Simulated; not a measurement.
Input of a run:

File input:

```
crystal:
  lattice:
    - [0.0, 2.675, 2.855]
    - [2.515, 0.0, 2.855]
    - [2.515, 2.675, 0.0]
  atoms:
    - { symbol: Cl, position: [0.5, 0.5, 0.5] }
    - { symbol: H, position: [0.0, 0.0, 0.0] }
hamiltonian:
  xc: { exchange: pbe, correlation: pbe, exx: { coeff: 0.25, omega: 0.2 } }
  pseudopotentials: { kind: paw }
kpoints:
  mp_grid: { grid: [5, 5, 5] }
scf:
  occupations: { method: fermi_dirac, width: 0.05 }
output:
  forces: true
  stress: true
  eigenvalues: true
```

Question: What does it give for the band gap on the k mesh?

Answer: 0.58 eV, direct.

Question: What does it give for the pressure?

Answer: -10.6 GPa.

Stress tensor (GPa, compression positive):
```
-17.18   0.00   0.00
  0.00  -9.58   0.00
  0.00   0.00  -5.11
```

Caveat: odd divisions of the mesh miss points on the zone boundary, where band edges often lie, so the gap on the mesh can be too wide; the PAW data sets come from PBE, with cores solved anew for the run's functional, which leaves a small shift of forces and pressure; the thresholds are loose for stress. A k mesh can miss the band edges.

Time and hardware: a run of the calculation behind this (2 atoms in its input) took 21 s of wall time on 2 threads of Intel Xeon Platinum 8259CL (Skylake/Cascade Lake), with a peak memory of 0.7 GiB. The host was shared with other jobs. The program was a development build.
